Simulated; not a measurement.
Runs of the program on TiO2. Symmetry: C2/c, No. 15, monoclinic system. Conventional cell: a = 5.412 Å, b = 5.413 Å, c = 5.472 Å, α = 90.00°, β = 118.77°, γ = 90.00°. Around Ti (site symmetry 2) lie 6 O at 1.93 to 2.00 Å. O (site symmetry 1) is surrounded by 3 Ti at 1.93 to 2.00 Å. The cell is a database's computed one.

```csv
task,level,cutoff (eV),gap on the mesh (eV),pressure (GPa),largest force (eV/Å)
band structure,LDA,383,(c),(b),0.34
band structure,PBEsol,384,2.03,-7.6,0.23
band structure,r2SCAN,384,2.44,(a),0.23
band structure,PBE,384,2.07,-1.6,0.13
```

Alike in all rows: potentials or basis all-electron LAPW, scalar-relativistic; no spin polarisation; cell as given; k mesh 8 × 8 × 6; smearing fermi-dirac 0.05 eV; basis error allowed 0.002 eV/atom.

Q: Estimate the missing entries.

A: (a) -6.5; (b) -12.8; (c) 1.97.

Cost: 4 timed runs behind this (inputs of 6 atoms) took 59 to 63 s of wall time each, on 4 threads of Intel Xeon at 2.7 GHz. The hosts were shared, so the times are rough. The program was a development build.
